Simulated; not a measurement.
Runs of the program on FeI2. It takes space group P-3m1 (No. 164, trigonal). The conventional cell has a = 4.040 Å, b = 4.040 Å, c = 6.750 Å, α = 90.00°, β = 90.00°, γ = 120.00°. I (site symmetry 3m) is surrounded by 3 Fe at 2.88 Å. Fe (site symmetry -3m) has 6 I at 2.88 Å as nearest neighbours.

```tsv
task	level	cell	cutoff (eV)	points for each segment of the path	gap on the mesh (eV)	pressure (GPa)	moment (μB)	largest force (eV/Å)
band structure	PBEsol	as given	420	14	none	-3.7	4.00	0.76
single point	PBEsol	atoms moved at random, drawn with an rms of 0.05 Å	420	-	none	-3.8	4.00	0.83
single point	PBEsol	as given	420	-	none	-3.7	4.00	0.76
band structure	r2SCAN	as given	500	14	0.45	(a)	4.00	0.52
```

Alike in all rows: potentials or basis built-in PAW; spin collinear, ferromagnetic start; k mesh 8 × 8 × 4; smearing fermi-dirac 0.05 eV.

Question: Fill in the values left out.

Answer: (a) -0.7.

Caveats: the cell's inner coordinates are idealised or old, which leaves forces on the atoms; the PAW data sets come from PBE, with cores solved anew for the run's functional, which leaves a small shift of forces and pressure; semilocal functionals often make such compounds metallic where correlation or magnetic order opens a gap, which also shifts bond lengths (some runs); spin-orbit coupling is left out, which moves the levels of the heavy elements (some runs); this functional lacks dispersion, which binds the layers, so the pressure and a relaxed spacing across them are unreliable (some runs); the magnetic or orbital state may not be the lowest (some runs).

A k mesh can miss the band edges, and the runs leave out spin-orbit coupling on I.

A gap of «none» marks a metal or a gap under the smearing width.

Runs at the PBE level aren't shown here.

Wall times with 3 atoms in the input: PBEsol band structure, 21 s; PBEsol single point (2 runs), 8.5 to 49 s each; r2SCAN band structure, 18 min. They ran on 2 threads of Arm Neoverse V2. Launch command: `dft run input.yaml --threads 2 --pin off --max-ram 5632MiB --backend cpu --events-out ev --progress --plain --runs-dir out`. The times give a sense of scale, and aren't a controlled comparison. The hosts were shared, so the times are rough. The program was a development build.
